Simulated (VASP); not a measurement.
# HfO2 (Fm-3m) in VASP: single point with HSE06

Aim: the single point of HfO2 with HSE06.

Program: VASP 6.6.1. These are calculated values, not measurements. Logs are shortened: lines on timing, memory, paths and dates and some standing lists are left out, and cuts for length are marked.

### 1 The structure

Symmetry: Fm-3m, No. 225, cubic system. The conventional cell has a = 5.056 Å, b = 5.056 Å, c = 5.056 Å, α = 90.00°, β = 90.00°, γ = 90.00°. Around Hf (site symmetry m-3m) lie 8 O at 2.19 Å. Around O (site symmetry -43m) lie 4 Hf at 2.19 Å.

Measurements of this composition are mostly on another form, of space group No. 14.

### 2 Single point, HSE06

POSCAR reads:

```
HfO2
1.0
    0.0000000000      2.5280967579      2.5280967579
    2.5280967579      0.0000000000      2.5280967579
    2.5280967579      2.5280967579      0.0000000000
Hf O
1 2
Direct
    0.0000000000      0.0000000000      0.0000000000
    0.2500000000      0.2500000000      0.2500000000
    0.7500000000      0.7500000000      0.7500000000
```

INCAR.step1 reads:

```
PREC = Accurate
ENCUT = 520
EDIFF = 1E-5
ISMEAR = -1
SIGMA = 0.02
LREAL = F
LASPH = T
NELM = 100
ALGO = Normal
ISIF = 2
LWAVE = T
NBANDS = 18
GGA = PE
```

INCAR.step2 reads:

```
PREC = Accurate
ENCUT = 520
EDIFF = 1E-6
ISMEAR = -1
SIGMA = 0.02
LREAL = F
LASPH = T
NELM = 100
ALGO = Normal
ISIF = 2
LWAVE = F
LCHARG = T
GGA = PE
LHFCALC = T
HFSCREEN = 0.2079
PRECFOCK = Normal
LELF = T
LVHAR = T
NBANDS = 18
ISTART = 1
```

KPOINTS reads:

```
regular mesh
0
Gamma
  6 6 6
```

Potentials or basis: VASP PAW PBE potentials, release 64 (Hf_pv, O).

Run with:

```sh
> cat potpaw_PBE.64/Hf_pv/POTCAR potpaw_PBE.64/O/POTCAR > POTCAR
> cp INCAR.step1 INCAR
> mpirun -np 1 vasp_std > vasp.out
> cp INCAR.step2 INCAR
> mpirun -np 1 vasp_std > vasp.out
```

OUTCAR:

```text
PREC = Accurate
   ENCUT = 520
   EDIFF = 1E-6
   ISMEAR = -1
   LREAL = F
   LASPH = T
   NELM = 100
   ISIF = 2
   GGA = PE
   LHFCALC = T
   HFSCREEN = 0.2079
   PRECFOCK = Normal
   ISTART = 1

 ion  position               nearest neighbor table
   1  0.000  0.000  0.000-   3 2.19   3 2.19   3 2.19   2 2.19   3 2.19   2 2.19   2 2.19   2 2.19

   2  0.250  0.250  0.250-   1 2.19   1 2.19   1 2.19   1 2.19
   3  0.750  0.750  0.750-   1 2.19   1 2.19   1 2.19   1 2.19

  LATTYP: Found a face centered cubic cell.
 ALAT       =     5.0561935158

  Lattice vectors:

 A1 = (   0.0000000000,   2.5280967579,   2.5280967579)
 A2 = (   2.5280967579,   0.0000000000,   2.5280967579)
 A3 = (   2.5280967579,   2.5280967579,   0.0000000000)

Analysis of symmetry for initial positions (statically):
=====================================================================
 Subroutine PRICEL returns:
 Original cell was already a primitive cell.

 Routine SETGRP: Setting up the symmetry group for a
 face centered cubic supercell.

 Subroutine GETGRP returns: Found 48 space group operations
 (whereof 48 operations were pure point group operations)
 out of a pool of 48 trial point group operations.

The static configuration has the point symmetry O_h .

Analysis of symmetry for dynamics (positions and initial velocities):
=====================================================================
 Subroutine PRICEL returns:
 Original cell was already a primitive cell.

 Routine SETGRP: Setting up the symmetry group for a
 face centered cubic supercell.

 Subroutine GETGRP returns: Found 48 space group operations
 (whereof 48 operations were pure point group operations)
 out of a pool of 48 trial point group operations.

The dynamic configuration has the point symmetry O_h .

 Subroutine INISYM returns: Found 48 space group operations
 (whereof 48 operations are pure point group operations),
 and found     1 'primitive' translations

----------------------------------------------------------------------------------------

                                     Primitive cell

  volume of cell :      32.3155

  direct lattice vectors                    reciprocal lattice vectors
     0.000000000  2.528096758  2.528096758    -0.197777240  0.197777240  0.197777240
     2.528096758  0.000000000  2.528096758     0.197777240 -0.197777240  0.197777240
     2.528096758  2.528096758  0.000000000     0.197777240  0.197777240 -0.197777240

  length of vectors
     3.575268722  3.575268722  3.575268722     0.342560229  0.342560229  0.342560229

  position of ions in fractional coordinates (direct lattice)
     0.000000000  0.000000000  0.000000000
     0.250000000  0.250000000  0.250000000
     0.750000000  0.750000000  0.750000000

  ion indices of the primitive-cell ions
   primitive index   ion index
                 1           1
                 2           2
                 3           3

----------------------------------------------------------------------------------------

 KPOINTS: regular mesh

Automatic generation of k-mesh.
 Grid dimensions read from file:
 generate k-points for:    6    6    6

 Generating k-lattice:

  Cartesian coordinates                     Fractional coordinates (reciprocal lattice)
    -0.032962873  0.032962873  0.032962873     0.166666667  0.000000000  0.000000000
     0.032962873 -0.032962873  0.032962873     0.000000000  0.166666667  0.000000000
     0.032962873  0.032962873 -0.032962873     0.000000000  0.000000000  0.166666667

  Length of vectors
     0.057093371  0.057093371  0.057093371

  Shift w.r.t. Gamma in fractional coordinates (k-lattice)
     0.000000000  0.000000000  0.000000000

 Subroutine IBZKPT returns following result:
 ===========================================

 Found     16 irreducible k-points:

 Following reciprocal coordinates:
            Coordinates               Weight
  0.000000  0.000000  0.000000      1.000000
  0.166667  0.000000  0.000000      8.000000
  0.333333  0.000000  0.000000      8.000000
  0.500000  0.000000  0.000000      4.000000
  0.166667  0.166667  0.000000      6.000000
  0.333333  0.166667  0.000000     24.000000
[... 8 lines left out ...]
 -0.333333  0.333333  0.166667     24.000000
 -0.333333  0.500000  0.166667     12.000000
   k-points           NKPTS =     16   k-points in BZ     NKDIM =    216   number of bands    NBANDS=     18
   number of dos      NEDOS =    301   number of ions     NIONS =      3
   total plane-waves  NPLWV =  21952
   dimension x,y,z NGX =    28 NGY =   28 NGZ =   28
   dimension x,y,z NGXF=    56 NGYF=   56 NGZF=   56
   ions per type =               1   2
   NGX,Y,Z   is equivalent  to a cutoff of  13.02, 13.02, 13.02 a.u.
   NGXF,Y,Z  is equivalent  to a cutoff of  26.04, 26.04, 26.04 a.u.
 SYSTEM =  unknown system
   PREC   = accura    normal or accurate (medium, high low for compatibility)
   ISTART =      1    job   : 0-new  1-cont  2-samecut
   ICHARG =      0    charge: 1-file 2-atom 10-const
   ISPIN  =      1    spin polarized calculation?
   LNONCOLLINEAR =      F non collinear calculations
   LSORBIT =      F    spin-orbit coupling
   LASPH  =      T    aspherical Exc in radial PAW
   ENCUT  =  520.0 eV  38.22 Ry    6.18 a.u.   6.65  6.65  6.65*2*pi/ulx,y,z
   NELM   =    100;   NELMIN=  2; NELMDL=  0     # of ELM steps
   EDIFF  = 0.1E-05   stopping-criterion for ELM
   LREAL  =      F    real-space projection
   EDIFFG = 0.1E-04   stopping-criterion for IOM
   NSW    =      0    number of steps for IOM
   IBRION =     -1    ionic relax: 0-MD 1-quasi-New 2-CG
   NFREE  =      0    steps in history (QN), initial steepest desc. (CG)
   ISIF   =      2    stress and relaxation
   ISYM   =      3    0-nonsym 1-usesym 2-fastsym
   POTIM  = 0.5000    time-step for ionic-motion
   TEBEG  =    0.0;   TEEND  =   0.0 temperature during run
   PSTRESS=    0.0 pullay stress
   NELECT =      22.0000    total number of electrons
   NUPDOWN=      -1.0000    fix difference up-down
   EMIN   =  10.00;   EMAX   =-10.00  energy-range for DOS
   EFERMI =   0.00;   METHOD = LEGACY
   ISMEAR =    -1;   SIGMA  =   0.02  broadening in eV -4-tet -1-fermi 0-gaus
   EFERMI_NEDOS =   21; number of points for ismear=-14 and -15
   IALGO  =     38    algorithm
   IMIX   =      1    mixing-type and parameters
     AMIX     =   0.40;   BMIX     =  1.00
     AMIX_MAG =   1.60;   BMIX_MAG =  1.00
  volume/ion in A,a.u.               =      10.77        72.69
  Fermi-wavevector in a.u.,A,eV,Ry     =   1.440164  2.721516 28.219478  2.074073
  Thomas-Fermi vector in A             =   2.558939
   LORBIT       =      0    0 simple, 1 ext, 2 COOP (PROOUT), +10 PAW based schemes
   GGA     = PE    functional components
   LHFCALC =     T    Hartree Fock is set to
   PRECFOCK=normal    Normal, Fast or Accurate (Low or Medium for compatibility)
   ENCUT4O =  -1.0   cutoff for four orbital integrals eV
   NKREDX  =     1    reduce k-point grid by
   NKREDY  =     1    reduce k-point grid by
   NKREDZ  =     1    reduce k-point grid by
   AEXX    =    0.2500 exact exchange contribution
   HFSCREEN=    0.2079 screening length (either q_TF or 0.3 A-1)
   HFSCREENC=   0.2079 screening length for correlation (either q_TF or 0.3 A-1)
   ENCUTFOCK=  -1.0 apply spherical cutoff to Coloumb kernel
   IVDW    =     0    specifies the selected vdW correction
   LEPSILON=     F    determine dielectric tensor
   LRPA    =     F    only Hartree local field effects (RPA)
 non-spin polarized calculation
  energy-cutoff  :      520.00
  volume of cell :       32.32
 maximum number of plane-waves:       893
 NGX is ok and might be reduce to    28
  NGX = 20; NGY = 20; NGZ = 20

 number of electron      21.9999992 magnetization

 Free energy of the ion-electron system (eV)
  ---------------------------------------------------
  ext. energy  EPLUGINS =         0.00000000
  ---------------------------------------------------
  free energy    TOTEN  =       -36.26229813 eV

  energy without entropy =      -36.26229813  energy(sigma->0) =      -36.26229813

 E-fermi :   3.8246     XC(G=0):  -9.7314

 val. band max:        3.3035868274   @ k =   0.5000   0.5000   0.0000
 cond. band min:       8.6717769359   @ k =   0.5000   0.5000   0.0000
 fundamental gap:      5.3681901085
 Fermi energy:         3.8246223798

 k-point     1 :       0.0000    0.0000    0.0000
  band No.  band energies     occupation
      1     -27.8603      2.00000
      2     -27.8603      2.00000
      3     -27.8603      2.00000
      4     -17.2011      2.00000
      5     -13.9570      2.00000
      6      -2.5328      2.00000
[... 10 lines left out ...]
     17      15.7843      0.00000
     18      18.9462      0.00000

 k-point     2 :       0.1667    0.0000    0.0000
  band No.  band energies     occupation
      1     -28.0041      2.00000
      2     -27.8761      2.00000
      3     -27.8761      2.00000
      4     -16.8057      2.00000
      5     -14.2581      2.00000
      6      -2.2490      2.00000
[... 10 lines left out ...]
     17      15.2862      0.00000
     18      18.6209      0.00000

 k-point     3 :       0.3333    0.0000    0.0000
  band No.  band energies     occupation
      1     -28.2722      2.00000
      2     -27.9078      2.00000
      3     -27.9078      2.00000
      4     -16.0972      2.00000
      5     -14.6551      2.00000
      6      -1.6607      2.00000
[... 10 lines left out ...]
     17      14.7759      0.00000
     18      17.5076      0.00000

 k-point     4 :       0.5000    0.0000    0.0000
  band No.  band energies     occupation
      1     -28.3978      2.00000
      2     -27.9236      2.00000
      3     -27.9236      2.00000
      4     -15.8922      2.00000
      5     -14.6445      2.00000
      6      -1.3712      2.00000
[... 10 lines left out ...]
     17      14.6479      0.00000
     18      18.0564      0.00000

 k-point     5 :       0.1667    0.1667    0.0000
  band No.  band energies     occupation
      1     -28.0153      2.00000
      2     -27.8995      2.00000
      3     -27.8995      2.00000
      4     -16.6587      2.00000
      5     -14.3646      2.00000
      6      -2.2043      2.00000
[... 10 lines left out ...]
     17      15.1311      0.00000
     18      18.5239      0.00000

 k-point     6 :       0.3333    0.1667    0.0000
  band No.  band energies     occupation
      1     -28.2098      2.00000
      2     -27.9475      2.00000
      3     -27.9347      2.00000
      4     -15.9907      2.00000
      5     -14.7583      2.00000
      6      -1.7618      2.00000
[... 10 lines left out ...]
     17      15.0258      0.00000
     18      18.4175      0.00000

 k-point     7 :       0.5000    0.1667    0.0000
  band No.  band energies     occupation
      1     -28.3465      2.00000
      2     -28.0123      2.00000
      3     -27.9467      2.00000
      4     -15.6394      2.00000
      5     -14.8036      2.00000
      6      -1.8306      2.00000
[... 10 lines left out ...]
     17      15.5986      0.00000
     18      18.3428      0.00000

 k-point     8 :      -0.3333    0.1667    0.0000
  band No.  band energies     occupation
      1     -28.3029      2.00000
      2     -28.0271      2.00000
      3     -27.9236      2.00000
      4     -15.7011      2.00000
      5     -14.8241      2.00000
      6      -1.9449      2.00000
[... 10 lines left out ...]
     17      15.7484      0.00000
     18      18.1449      0.00000
[... 61 lines left out ...]
     17      16.9624      0.00000
     18      18.9444      0.00000

 k-point    12 :      -0.3333    0.3333    0.0000
  band No.  band energies     occupation
      1     -28.2435      2.00000
      2     -28.2078      2.00000
      3     -27.9660      2.00000
      4     -15.2848      2.00000
      5     -14.9629      2.00000
      6      -2.5548      2.00000
[... 10 lines left out ...]
     17      17.1652      0.00000
     18      18.9556      0.00000

 k-point    13 :       0.5000    0.5000    0.0000
  band No.  band energies     occupation
      1     -28.4280      2.00000
      2     -28.0152      2.00000
      3     -28.0152      2.00000
      4     -15.3488      2.00000
      5     -14.8092      2.00000
      6      -3.6965      2.00000
[... 10 lines left out ...]
     17      18.4397      0.00000
     18      18.9466      0.00000

 k-point    14 :       0.5000    0.3333    0.1667
  band No.  band energies     occupation
      1     -28.2817      2.00000
      2     -28.0677      2.00000
      3     -27.9599      2.00000
      4     -15.4193      2.00000
      5     -15.0191      2.00000
      6      -2.0676      2.00000
[... 10 lines left out ...]
     17      16.1645      0.00000
     18      18.9882      0.00000

 k-point    15 :      -0.3333    0.3333    0.1667
  band No.  band energies     occupation
      1     -28.2813      2.00000
      2     -28.1536      2.00000
      3     -27.9825      2.00000
      4     -15.2808      2.00000
      5     -14.9673      2.00000
      6      -2.0533      2.00000
[... 10 lines left out ...]
     17      16.9715      0.00000
     18      19.0096      0.00000

 k-point    16 :      -0.3333    0.5000    0.1667
  band No.  band energies     occupation
      1     -28.3288      2.00000
      2     -28.1226      2.00000
      3     -28.0169      2.00000
      4     -15.2080      2.00000
      5     -14.9387      2.00000
      6      -3.0474      2.00000
[... 10 lines left out ...]
     17      18.2579      0.00000
     18      18.9443      0.00000

------------------------ aborting loop because EDIFF is reached ----------------------------------------

  FORCE on cell =-STRESS in cart. coord.  units (eV):
  Direction    XX          YY          ZZ          XY          YZ          ZX
  --------------------------------------------------------------------------------------
  -------------------------------------------------------------------------------------
  Total       -0.9979345     -0.9979345     -0.9979345      0.0000000      0.0000000     -0.0000000
  in kB      -49.4767930    -49.4767930    -49.4767930      0.0000000      0.0000000     -0.0000000
  external PRESSURE =     -49.4767930 kB  Pullay stress =       0.0000000 kB

 VOLUME and BASIS-vectors are now :
 -----------------------------------------------------------------------------
  energy-cutoff  :      520.00
  volume of cell :       32.32
      direct lattice vectors                 reciprocal lattice vectors
     0.000000000  2.528096758  2.528096758    -0.197777240  0.197777240  0.197777240
     2.528096758  0.000000000  2.528096758     0.197777240 -0.197777240  0.197777240
     2.528096758  2.528096758  0.000000000     0.197777240  0.197777240 -0.197777240

 POSITION                                       TOTAL-FORCE (eV/Angst)
 -----------------------------------------------------------------------------------
      0.00000      0.00000      0.00000        -0.000000     -0.000000     -0.000000
      1.26405      1.26405      1.26405        -0.000000     -0.000000     -0.000000
      3.79215      3.79215      3.79215         0.000000      0.000000      0.000000
 -----------------------------------------------------------------------------------
    total drift:                                0.000000      0.000000      0.000000

  FREE ENERGIE OF THE ION-ELECTRON SYSTEM (eV)
  ---------------------------------------------------
  free  energy   TOTEN  =       -36.2622981331 eV

  energy  without entropy=      -36.2622981331  energy(sigma->0) =      -36.26229813
```

Run time: 20 min. Hardware: 1 thread of Intel Xeon 6975P-C (Granite Rapids), shared host; peak memory 0.27 GiB.

What came out:

```
Free energy            : -36.2623 eV
Pressure               : -4.9 GPa
Band gap on the k mesh : 5.37 eV, direct
```

Levels at points of the mesh, in eV from the valence-band top:
```tsv
k point	band 9	band 10	band 11	band 12	band 13	band 14
(0.00, 0.00, 0.00)	-0.67	-0.67	-0.67	5.49	5.49	7.48
(0.50, 0.00, 0.00)	-2.97	-2.03	-2.03	6.28	6.28	8.75
(0.50, 0.50, 0.00)	-1.66	-1.66	0.00	5.37	7.30	8.37
```

Caveat: the PAW data sets were made with another functional, which shifts forces and pressure a little; spin-orbit coupling is left out, which moves the levels of the heavy elements.
